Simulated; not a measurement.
## From the elastic tensor of Te2Pd to moduli and sound speeds

The calculation used DFT PBEsol, scalar-relativistic, plane waves, PAW. Settings: 420 eV plane-wave cutoff, Γ-centred 12×12×8 mesh, Fermi-Dirac smearing of 0.15 eV. No spin polarisation.

The structure is trigonal, space group P-3m1 (No. 164). Conventional cell: a = 4.040 Å, b = 4.040 Å, c = 5.073 Å, α = 90.00°, β = 90.00°, γ = 120.00°. Around Te (site symmetry 3m) lie 3 Pd at 2.70 Å. Pd (site symmetry -3m) is surrounded by 6 Te at 2.70 Å.

In a metal, frequencies and elastic constants depend on the k mesh and the smearing, soft modes and shear constants most.

Relaxed-ion constants (GPa, on the Cartesian axes of the calculation):
C11 = 127.1, C12 = 54.0, C13 = 49.8, C14 = -14.5, C22 = 127.1, C23 = 49.8, C24 = 14.5, C33 = 83.4, C44 = 34.4, C55 = 34.4, C56 = -14.6, C66 = 36.6 GPa; the others vanish.

Density 8.373 g/cm³; 3 atoms in 71.72 Å³.

The values that follow are for a polycrystal of randomly turned grains, by Hill's mean where one number stands.

```json
{
  "Bulk modulus, Voigt / Reuss / Hill": "71.6 / 68.2 / 69.9 GPa",
  "Shear modulus, Voigt / Reuss / Hill": "33.3 / 28.1 / 30.7 GPa",
  "Young's modulus": "80 GPa",
  "Poisson ratio": "0.308",
  "Pugh ratio B/G": "2.28 (over 1.75, the rule of thumb for ductile)",
  "Universal anisotropy index": "0.99",
  "Longitudinal and transverse sound speeds": "3639 and 1915 m/s",
  "Debye temperature from the mean sound speed": "221 K"
}
```

Cost: 1 run of about 13 core-minutes, on Arm Neoverse V2 (shared hosts).